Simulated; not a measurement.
Starting structure, clean slab, lower half held (GaP, P6_3mc (No. 186), (0 0 1) face):

```yaml
crystal:
  lattice:
    - [3.83278, 0.00000, 0.00000]
    - [-1.91639, 3.31928, 0.00000]
    - [0.00000, 0.00000, 27.27467]
  atoms:
    - { symbol: P, position: [0.33333, 0.66667, 0.31164] }
    - { symbol: Ga, position: [0.66667, 0.33333, 0.34086] }
    - { symbol: P, position: [0.66667, 0.33333, 0.42748] }
    - { symbol: Ga, position: [0.33333, 0.66667, 0.45669] }
    - { symbol: P, position: [0.33333, 0.66667, 0.54331] }
    - { symbol: Ga, position: [0.66667, 0.33333, 0.57252] }
    - { symbol: P, position: [0.66667, 0.33333, 0.65914] }
    - { symbol: Ga, position: [0.33333, 0.66667, 0.68836] }
```

All numbers below come from an electronic-structure code, DFT PBEsol, scalar-relativistic, plane waves, PAW. Cutoff 420 eV; k points 9×9×1 on the computed 8-atom cell (Γ-centred); Gaussian smearing, width 0.05 eV; no spin polarisation. The cell repeats along c with a dipole correction in the vacuum.

Atoms 1, 2, 3, 4 (counted from 1) are held. The cell is fixed. Force threshold 0.03 eV/Å.

(1) Where does it end?

## Answers

(1) The energy falls by 0.051 eV in 4 steps, to:

```
CELL_PARAMETERS angstrom
3.83278 0.00000 0.00000
-1.91639 3.31928 0.00000
0.00000 0.00000 27.27467
ATOMIC_POSITIONS crystal
P 0.33333 0.66667 0.31164
Ga 0.66667 0.33333 0.34086
P 0.66667 0.33333 0.42748
Ga 0.33333 0.66667 0.45669
P 0.33333 0.66667 0.54489
Ga 0.66667 0.33333 0.57224
P 0.66667 0.33333 0.66231
Ga 0.33333 0.66667 0.68702
```

The reference crystal is the wurtzite form of GaP, which isn't its usual structure.

Cost: 1 run of about 0.81 core-minutes, on Intel Xeon 6975P-C (Granite Rapids) (shared hosts).